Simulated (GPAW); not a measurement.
# Al3Pd2 (P-3m1) in GPAW: a series of runs

The runs below take Al3Pd2 through single point, with PBEsol.

Everything below comes from runs of GPAW 26.7.0. Logs are shortened: lines on timing, memory, paths and dates and some standing lists are left out, and cuts for length are marked. The log counts tension as positive stress, the text compression.

## Step 1: The structure

The structure is trigonal, space group P-3m1 (No. 164). The conventional cell has a = 4.044 Å, b = 4.044 Å, c = 5.612 Å, α = 90.00°, β = 90.00°, γ = 120.00°. Pd (site symmetry 3m) has 7 Al at 2.50 to 2.74 Å as nearest neighbours. Al (site symmetry 3m) has 5 Pd at 2.59 to 2.87 Å and 3 Al at 2.85 Å as nearest neighbours. Al (site symmetry -3m) has 6 Pd at 2.50 Å as nearest neighbours.

The cell comes from a database or a generator and needn't be the stable form of this composition.

## Step 2: Single point, PBEsol, 15.89 Å³/atom

run.py

```python
from ase import Atoms
from ase.dft.bandgap import bandgap
from ase.io import write
from ase.units import GPa
from gpaw import GPAW, PW, setup_paths

setup_paths.insert(0, '.')

atoms = Atoms(['Pd', 'Pd', 'Al', 'Al', 'Al'],
              cell=[[4.0436673953, 0.0, 0.0],
                    [-2.0218336977, 3.5019186888, 0.0],
                    [0.0, 0.0, 5.6123963216]],
              scaled_positions=[[0.6666666667, 0.3333333333, 0.8431275],
                                [0.3333333333, 0.6666666667, 0.1568725],
                                [0.6666666667, 0.3333333333, 0.35507108],
                                [0.3333333333, 0.6666666667, 0.64492892],
                                [0.0, 0.0, 0.0]],
              pbc=True)

calc = GPAW(mode=PW(600),
            xc='PBEsol',
            kpts={'size': (6, 6, 5), 'gamma': True},
            occupations={'name': 'fermi-dirac', 'width': 0.05},
            nbands=38,
            convergence={'density': 1e-05, 'energy': 1e-05},
            maxiter=150,
            txt='gpaw.txt')
atoms.calc = calc
energy = atoms.get_potential_energy()
forces = atoms.get_forces()
stress = atoms.get_stress()
calc.write('gs.gpw')
write('result.traj', atoms)
print(f'Energy: {energy:.6f} eV')
print('Forces (eV/A):')
print(forces.round(4))
print('Stress (GPa):', (stress / GPa).round(3))
print('Fermi level:', round(calc.get_fermi_level(), 4), 'eV')
print(f'Gap: {bandgap(calc)[0]:.4f} eV, direct: {bandgap(calc, direct=True)[0]:.4f} eV')
```

Potentials or basis: PAW data sets generated in the run's folder for this functional, pw.

The run is started by

```sh
> gpaw-setup -f PBEsol Al Pd
> OMP_NUM_THREADS=1 python run.py
```

gpaw.txt:

```text
__  _  _
 | _ |_)|_||  |
 |__||  | ||/\| - 26.7.0

Input parameters:
  mode=PW(ecut=600.0),
  convergence={'density': 1e-05, 'energy': 1e-05},
  kpts=MonkhorstPack(size=(6, 6, 5), gamma=True),
  maxiter=150,
  nbands=38,
  occupations=Occupations(name='fermi-dirac', width=0.05),
  xc=XC(name='PBEsol')

Diagonalizing LCAO Hamiltonian
Converting LCAO to pw mode

         Al  Pd

             Al
         Pd

       Al

Atoms  # Å, Bohr magnetons
|   | symbol |         x |        y |        z |    initial magnetic moments |
|---|--------|-----------|----------|----------|-----------------------------|
| 0 |     Pd |  2.021834 | 1.167306 | 4.731966 | ( 0.0000,  0.0000,  0.0000) |
| 1 |     Pd | -0.000000 | 2.334612 | 0.880431 | ( 0.0000,  0.0000,  0.0000) |
| 2 |     Al |  2.021834 | 1.167306 | 1.992800 | ( 0.0000,  0.0000,  0.0000) |
| 3 |     Al | -0.000000 | 2.334612 | 3.619597 | ( 0.0000,  0.0000,  0.0000) |
| 4 |     Al |  0.000000 | 0.000000 | 0.000000 | ( 0.0000,  0.0000,  0.0000) |

Unit cell  # Å
| periodic |         x |        y |        z |  lengths |     angles |
|----------|-----------|----------|----------|----------|------------|
|      yes |  4.043667 | 0.000000 | 0.000000 | 4.043667 |  90.000000 |
|      yes | -2.021834 | 3.501919 | 0.000000 | 4.043667 |  90.000000 |
|      yes |  0.000000 | 0.000000 | 5.612396 | 5.612396 | 120.000000 |

Number of symmetries: 12
Symmetry operations  # r_c * U_cc + t_c -> r_c
|    | kind |            matrix            |
|----|------|------------------------------|
|  0 |  σ   |  1, 1, 0,  0,-1, 0,  0, 0, 1 |
|  1 |  S6  |  1, 1, 0, -1, 0, 0,  0, 0,-1 |
|  2 |  E   |  1, 0, 0,  0, 1, 0,  0, 0, 1 |
|  3 |  C2  |  1, 0, 0, -1,-1, 0,  0, 0,-1 |
|  4 |  C2  |  0, 1, 0,  1, 0, 0,  0, 0,-1 |
|  5 |  C3  |  0, 1, 0, -1,-1, 0,  0, 0, 1 |
|  6 |  S6  |  0,-1, 0,  1, 1, 0,  0, 0,-1 |
|  7 |  σ   |  0,-1, 0, -1, 0, 0,  0, 0, 1 |
|  8 |  σ   | -1, 0, 0,  1, 1, 0,  0, 0, 1 |
|  9 |  i   | -1, 0, 0,  0,-1, 0,  0, 0,-1 |
| 10 |  C3  | -1,-1, 0,  1, 0, 0,  0, 0, 1 |
| 11 |  C2  | -1,-1, 0,  0, 1, 0,  0, 0,-1 |

BZ-sampling:
  Number of BZ points: 180
  Number of IBZ points: 27

  Monkhorst-Pack size: [6, 6, 5]
  Monkhorst-Pack shift: [0.08333333333333333, 0.08333333333333333, 0.0]

K-points  # in reciprocal-cell coordinates
|     |                                coordinates |     weight |
|-----|--------------------------------------------|------------|
|   0 | (  0.00000000,   0.00000000,   0.00000000) | 0.00555556 |
|   1 | (  0.00000000,   0.00000000,   0.20000000) | 0.01111111 |
|   2 | (  0.00000000,   0.00000000,   0.40000000) | 0.01111111 |
|   3 | (  0.16666667,   0.00000000,  -0.40000000) | 0.03333333 |
|   4 | (  0.16666667,   0.00000000,  -0.20000000) | 0.03333333 |
|   5 | (  0.16666667,   0.00000000,   0.00000000) | 0.03333333 |
|   6 | (  0.16666667,   0.00000000,   0.20000000) | 0.03333333 |
|   7 | (  0.16666667,   0.00000000,   0.40000000) | 0.03333333 |
|   8 | (  0.33333333,  -0.16666667,   0.00000000) | 0.03333333 |
|   9 | (  0.33333333,  -0.16666667,   0.20000000) | 0.06666667 |
| ... |                                            |            |
|  26 | (  0.50000000,   0.50000000,   0.40000000) | 0.03333333 |

Plane wave coefficients: 2674
Cutoff: 600.0 eV

Spin-components: 1 (collinear spins)
Bands:           38
Projectors:      27
Spin-degeneracy: 2
Datatype:        complex128

Parallelization:
  kpt:    1
  domain: 1
  band:   1

Density:
  Valence electrons: 41.0
  Components: 1
  Grid points: [24 24 32]
  Charge: 0.0  # |e|

Potential:
  Grid points: [24 24 32]

species:
  Pd:
    name:    Palladium
    Z:       46.0
    valence: 16
    core:    30
    charge:  0.0  # [|e|]
    compensation charges:
      type: gauss
      rc: 0.38  # [Å]
      lmax: 2
    cutoffs:
      filter: 2.38  # [Å]
      core: 2.28  # [Å]
    projectors
    | kind |    occ | energy [eV] | rcut [Å] |
    |------|--------|-------------|----------|
    |   5s |  0.000 |      -3.290 |    1.228 |
    |   4p |  6.000 |     -51.151 |    1.360 |
    |   5p |  0.000 |      -0.235 |    1.360 |
    |   4d | 10.000 |      -4.049 |    1.228 |
    |    s |        |      23.922 |    1.228 |
    |    d |        |      23.162 |    1.228 |

    Using partial waves for Pd as LCAO basis

  Al:
    name:    Aluminium
    Z:       13.0
    valence: 3
    core:    10
    charge:  0.0  # [|e|]
    compensation charges:
      type: gauss
      rc: 0.34  # [Å]
      lmax: 2
    cutoffs:
      filter: 1.91  # [Å]
      core: 2.36  # [Å]
    projectors
    | kind |    occ | energy [eV] | rcut [Å] |
    |------|--------|-------------|----------|
    |   3s |  2.000 |      -7.715 |    1.085 |
    |   3p |  1.000 |      -2.689 |    1.085 |
    |    s |        |      19.497 |    1.085 |
    |    p |        |      24.522 |    1.085 |
    |    d |        |       0.000 |    1.085 |

    Using partial waves for Al as LCAO basis

Reference energy: -294091.583552  # eV

eigensolver:
  PPCG
  Converge bands: occupied
  niter=2

density mixing:
  MSR1-Mixer
  Pratt-step length: 0.05
  Maximum mixing coefficient: 0.75
  Old densities: 10
  SVD Regularization: 0.005
  Good broyden scale: 1.0
  Trust region scale: 1.0
  Backstep threshold: 4.0
  History deletion threshold: 6.0
  Fourier metric: weight=20.0, sigma=0.015

occupation numbers:
  Fermi-Dirac:
    width: 0.0500  # eV

poisson solver:
  ecut: 4800.0  # eV

xc functional:
  name: PBEsol with 2 nearest neighbor stencil

convergence criteria:
- Maximum integral of absolute [dens]ity change: 1e-05 electrons / valence electron
- Maximum [total energy] change in last 3 cyles: 1e-05 eV / valence electron
- Maximum integral of absolute [eigenst]ate change: 4e-08 eV^2 / valence electron
maximum number of iterations: 150

SCF iterations
|iter     | |      energy | eigst |  dens |
|---------|-|-------------|-------|-------|
|iter:   1| |  -31.889166 | +0.81 |       |
|iter:   2| |  -29.062551 | -1.23 | -0.74 |
|iter:   3| |  -25.057326 | -0.57 | -0.84 |
|iter:   4| |  -24.994016 | -2.54 | -1.51 |
|iter:   5| |  -24.946399 | -2.61 | -1.67 |
|iter:   6| |  -24.946037 | -4.02 | -2.63 |
|iter:   7| |  -24.946110c| -4.90 | -3.01 |
|iter:   8| |  -24.946132c| -5.53 | -3.44 |
|iter:   9| |  -24.946133c| -6.68 | -3.94 |
|iter:  10| |  -24.946133c| -7.36 | -4.47 |
|iter:  11| |  -24.946133c| -7.58c| -5.17c|

Converged in 11 steps
Energy contributions relative to reference atoms: (reference = -294091.583552)

Energy contributions:
  Kinetic:           4.290155
  Coulomb:          -9.379431
  Zero:             -0.135226
  External:          0.000000
  Xc:              -19.716530
  Entropy:          -0.010203
  Spinorbit:         0.000000
  ----------------------------
  Free energy:     -24.951235
  Extrapolated:    -24.946133

dipole moment: (-3.464574, -6.000819, -9.617292)  # |e|*Ang

Fermi level: 8.269
Eigenvalues  # (at kpt = [0.000, 0.000, 0.000])
| band index |      eig [eV] | occ [0-2] |
|------------|---------------|-----------|
|          0 |       -43.104 |     2.000 |
|        ... |               |           |
|         11 |         3.249 |     2.000 |
|         12 |         3.249 |     2.000 |
|         13 |         4.236 |     2.000 |
|         14 |         4.236 |     2.000 |
|         15 |         5.214 |     2.000 |
|         16 |         5.214 |     2.000 |
[... 8 lines left out ...]
|         25 |        13.787 |     0.000 |
|         26 |        13.787 |     0.000 |
|        ... |               |           |
|         37 |        22.089 |     0.000 |

No gap
No difference between direct/indirect transitions

Forces  # eV/Ang
|        x |        y |        z |
|----------|----------|----------|
|  0.00000 | -0.00000 | -0.45654 |  # Pd   0
| -0.00000 |  0.00000 |  0.45654 |  # Pd   1
| -0.00000 |  0.00000 |  0.19352 |  # Al   2
|  0.00000 | -0.00000 | -0.19352 |  # Al   3
|  0.00000 |  0.00000 |  0.00000 |  # Al   4

Stress tensor  # eV/Ang^3
|         x |         y |         z |
|-----------|-----------|-----------|
| -0.040609 | -0.000000 |  0.000000 |
| -0.000000 | -0.040609 | -0.000000 |
|  0.000000 | -0.000000 |  0.070939 |

# Writing to gs.gpw (mode='')
```

Run time: 72 s. Hardware: 1 thread of Intel Xeon Platinum 8259CL at 2.50GHz (Skylake/Cascade Lake), shared host; peak memory 0.22 GiB.

What came out:

* Free energy: -24.9512 eV
* Pressure: 0.5 GPa
* Largest force: 0.457 eV/Å
* Band gap on the k mesh: none (metal or under the smearing width)

Caveat: the density grid can change from cell to cell, which puts small steps into energies and stress.

## Step 3: Single point, PBEsol, 15.89 Å³/atom

Edit run.py of step 2 so:

```diff
@@ -9,5 +9,5 @@
 atoms = Atoms(['Pd', 'Pd', 'Al', 'Al', 'Al'],
-              cell=[[4.0436673953, 0.0, 0.0],
-                    [-2.0218336977, 3.5019186888, 0.0],
-                    [0.0, 0.0, 5.6123963216]],
+              cell=[[4.1279104661, 0.0, 0.0],
+                    [-2.063955233, 3.5748753282, 0.0],
+                    [0.0, 0.0, 5.3856564452]],
               scaled_positions=[[0.6666666667, 0.3333333333, 0.8431275],
```

Potentials or basis: PAW data sets generated in the run's folder for this functional, pw.

The run is started by

```sh
> gpaw-setup -f PBEsol Al Pd
> OMP_NUM_THREADS=1 python run.py
```

It took 64 s on 1 thread of Intel Xeon Platinum 8259CL at 2.50GHz (Skylake/Cascade Lake), shared host; peak memory 0.22 GiB.

The run converged. Its results:

```yaml
Free_energy: -25.2273 eV
Pressure: -0.5 GPa
Largest_force: 0.249 eV/Å
Band_gap_on_the_k_mesh: none (metal or under the smearing width)
```

Caveat: the density grid can change from cell to cell, which puts small steps into energies and stress.
